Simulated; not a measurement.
Input for the program (plane-wave DFT, PAW):

```yaml
crystal:
  lattice:
    - [5.9269988879, 0.0, 0.0]
    - [-2.963499444, 5.1329316051, 0.0]
    - [0.0, 0.0, 6.707]
  atoms:
    - { symbol: Ba, position: [0.65, 0.0, 0.8333333333] }
    - { symbol: Ba, position: [0.0, 0.65, 0.1666666667] }
    - { symbol: Ba, position: [0.35, 0.35, 0.5] }
    - { symbol: Zn, position: [0.5, 0.0, 0.3333333333] }
    - { symbol: Zn, position: [0.0, 0.5, 0.6666666667] }
    - { symbol: Zn, position: [0.5, 0.5, 0.0] }
    - { symbol: O, position: [0.41, 0.19, 0.15] }
    - { symbol: O, position: [0.81, 0.22, 0.4833333333] }
    - { symbol: O, position: [0.78, 0.59, 0.8166666667] }
    - { symbol: O, position: [0.19, 0.41, 0.85] }
    - { symbol: O, position: [0.22, 0.81, 0.5166666667] }
    - { symbol: O, position: [0.59, 0.78, 0.1833333333] }
basis:
  ecutwfc: 420
kpoints:
  mp_grid: { grid: [6, 6, 4] }
hamiltonian:
  xc: pbe
scf:
  occupations: { method: gaussian, width: 0.1 }
output:
  forces: true
  stress: true
  eigenvalues: true
relax:
  adjacent_minimum: "off"
  f_tol: 0.05
  max_steps: 80
  cell: { stress_tol: 0.5 }
```

It can be run as
```bash
dft run input.yaml --threads 2 --pin off --backend cpu --events-out ev --progress --plain --runs-dir out  # memory cap (--max-ram) not shown
```

Method: DFT PBE, scalar-relativistic, plane waves, PAW.

From the run's log, abridged (final results; tables in files aren't shown):

```
SCF 7 converged in 5 iterations: F = -31219.903750 eV  dr2 = 3.28e-9
SCF converged after 5 iterations
Free energy (F): -31219.903750 eV
Harris-Foulkes:  -31219.903750 eV  (|F-HF|=1.83e-8)
Internal energy: -31219.903750 eV  (E = F + TS)
E sigma→0 (E₀):  -31219.903750 eV
Fermi energy:    8.525667 eV
--- Per-component energies (eV) ---
  E_band       = 18.891938
  E_kinetic    = 1949.565789
  E_local      = -9143.126236  (includes V_loc(G=0)·N_el)
  E_nonlocal   = 2312.674466
  E_hartree    = 3778.090659
  E_xc         = -1362.034326
  E_vxc        = -1132.519554  (∫ρ·V_xc dr)
  E_paw        = -22116.247928  (= ΣΔE_a)
  E_vpaw       = -1523.896990  (= ΣTr[D̂ρ^β])
  E_aug_tail   = 0.013365  (compensation charges beyond the density's cutoff)
  E_ewald      = -6638.839540
  E_smearing   =  0.000000  (= −TS)
--- Forces (eV/Å), atoms counted from 1 ---
  atom   1  Ba    -0.01569408     0.00000000     0.00000000
  atom   2  Ba     0.00784704    -0.01359147     0.00000000
  atom   3  Ba     0.00784704     0.01359147     0.00000000
  atom   4  Zn     0.01293439     0.00000000     0.00000000
  atom   5  Zn    -0.00646719     0.01120151     0.00000000
  atom   6  Zn    -0.00646719    -0.01120151     0.00000000
  atom   7  O      0.01311133     0.01348604     0.00313349
  atom   8  O     -0.01823492     0.00461172     0.00313349
  atom   9  O      0.00512359    -0.01809777     0.00313349
  atom  10  O      0.00512359     0.01809777    -0.00313349
  atom  11  O      0.01311133    -0.01348604    -0.00313349
  atom  12  O     -0.01823492    -0.00461172    -0.00313349
--- Stress (GPa, compression-positive) ---
        0.024055       0.000000       0.000000
        0.000000       0.024055       0.000000
        0.000000       0.000000       0.050392
  P = ⅓ Tr σ = 0.0328 GPa (0.328 kbar)
--- Band table (eV; the first three rows and the last of 24) ---
  k-point 0: bands = ["-18.0756", "-17.9427", "-17.9427", "-8.9495", "-8.8840", "-8.8840", "-8.6902", "-8.6902", "-8.5612", "-3.6672", "-3.4939", "-3.3861", "-3.3861", "-3.2360", "-3.2360", "-3.2172", "-2.9436", "-2.9436", "2.0655", "2.0655", "2.1267", "2.2016", "2.2526", "2.2526", "2.5682", "2.5682", "2.6255", "2.7945", "2.7945", "2.8735", "2.9697", "2.9697", "3.0507", "3.6567", "3.6567", "5.0895", "5.2841", "5.5114", "5.5114", "6.3250", "6.3250", "6.3969", "6.4619", "6.4619", "6.5466", "6.5883", "6.5883", "6.7570", "7.1626", "7.3271", "7.3271", "9.7210", "11.6748", "11.6748", "12.5019", "12.5019", "12.6820", "12.9229", "12.9229", "13.3007", "14.6847", "14.6847", "14.7526"]
  k-point 1: bands = ["-18.0621", "-17.9826", "-17.9160", "-8.9727", "-8.9703", "-8.7785", "-8.7074", "-8.6565", "-8.5751", "-3.6811", "-3.5556", "-3.4559", "-3.4041", "-3.2557", "-3.1434", "-3.0678", "-3.0107", "-2.9190", "2.0640", "2.0815", "2.1246", "2.1965", "2.2164", "2.3374", "2.6063", "2.6180", "2.6380", "2.7363", "2.8479", "2.8560", "2.9386", "3.0258", "3.0395", "3.2610", "4.1366", "5.1190", "5.1630", "5.2876", "5.6368", "5.9795", "6.1093", "6.4052", "6.5027", "6.5366", "6.6118", "6.6605", "6.7214", "6.8176", "7.1111", "7.2345", "7.3132", "10.2340", "11.5593", "11.6904", "12.2356", "12.4659", "12.4726", "12.6443", "12.9933", "13.7904", "14.0210", "14.6521", "14.6793"]
  k-point 2: bands = ["-18.0269", "-18.0269", "-17.9068", "-8.9973", "-8.9973", "-8.7232", "-8.7200", "-8.6121", "-8.6121", "-3.6341", "-3.6195", "-3.6195", "-3.2797", "-3.2797", "-3.0481", "-2.9991", "-2.9986", "-2.9986", "2.0658", "2.1085", "2.1085", "2.1961", "2.1961", "2.4066", "2.6433", "2.6620", "2.6620", "2.7771", "2.7771", "2.8917", "2.9863", "2.9964", "3.0393", "3.0393", "4.6891", "4.6891", "5.2080", "5.2080", "5.6267", "5.8550", "5.8550", "6.4691", "6.4846", "6.5425", "6.5425", "6.7481", "6.7481", "7.0342", "7.1308", "7.1732", "7.1732", "11.2032", "11.2032", "11.5682", "12.1180", "12.1180", "12.5612", "12.5612", "12.9573", "13.1276", "14.5028", "14.5938", "14.7329"]
  k-point 23: bands = ["-17.9917", "-17.9794", "-17.9794", "-9.1659", "-8.9758", "-8.9758", "-8.6047", "-8.6047", "-8.5833", "-3.3646", "-3.3646", "-3.2738", "-3.2032", "-3.2032", "-3.1490", "-3.0984", "-2.9920", "-2.9920", "2.0746", "2.0746", "2.1569", "2.1869", "2.2432", "2.2432", "2.6475", "2.6475", "2.6605", "2.7068", "2.7068", "2.7940", "2.8862", "2.9499", "2.9499", "3.8439", "3.8439", "4.7636", "5.0538", "5.2858", "5.2858", "5.6962", "5.9771", "5.9771", "6.2675", "6.2964", "6.2964", "6.6825", "6.6825", "6.7842", "7.1400", "7.2187", "7.2187", "12.1506", "12.1506", "12.2446", "12.7602", "12.7893", "12.7893", "13.5437", "13.5437", "13.5980", "13.9341", "14.1839", "14.1839"]
--- Relaxed structure (6 steps of the walk, 6 accepted, 1 SCFs on fresh bases) ---
  F+E_penalty+E_count = -31219.90375026 eV   max|allowed force component| = 1.823e-2 eV/Å   (the final SCF, on the basis selected at the relaxed cell)
  cell:  # Å, volume = 207.0035 Å³
    - [5.93712454, 0.0, 0.0]
    - [-2.96856227, 5.14170068, 0.0]
    - [0.0, 0.0, 6.78101449]
  atoms:
    - { symbol: Ba, position: [0.65537011, 0.0, 0.83333333] }
    - { symbol: Ba, position: [0.0, 0.65537011, 0.16666666] }
    - { symbol: Ba, position: [0.34462988, 0.34462988, 0.49999999] }
    - { symbol: Zn, position: [0.58450251, 0.0, 0.33333333] }
    - { symbol: Zn, position: [0.0, 0.58450251, 0.66666666] }
    - { symbol: Zn, position: [0.41549748, 0.41549748, 0.0] }
    - { symbol: O, position: [0.41908894, 0.12083791, 0.12213872] }
    - { symbol: O, position: [0.87916208, 0.29825103, 0.45547205] }
    - { symbol: O, position: [0.70174896, 0.58091105, 0.78880539] }
    - { symbol: O, position: [0.12083791, 0.41908894, 0.87786127] }
    - { symbol: O, position: [0.29825103, 0.87916208, 0.54452794] }
    - { symbol: O, position: [0.58091105, 0.70174896, 0.21119460] }
```

The relaxation met its thresholds.

The k mesh is coarse.

The PBE cell relaxation behind this (12 atoms in its input) took 1.9 min of wall time on 2 threads (processor not recorded). The program was a development build.
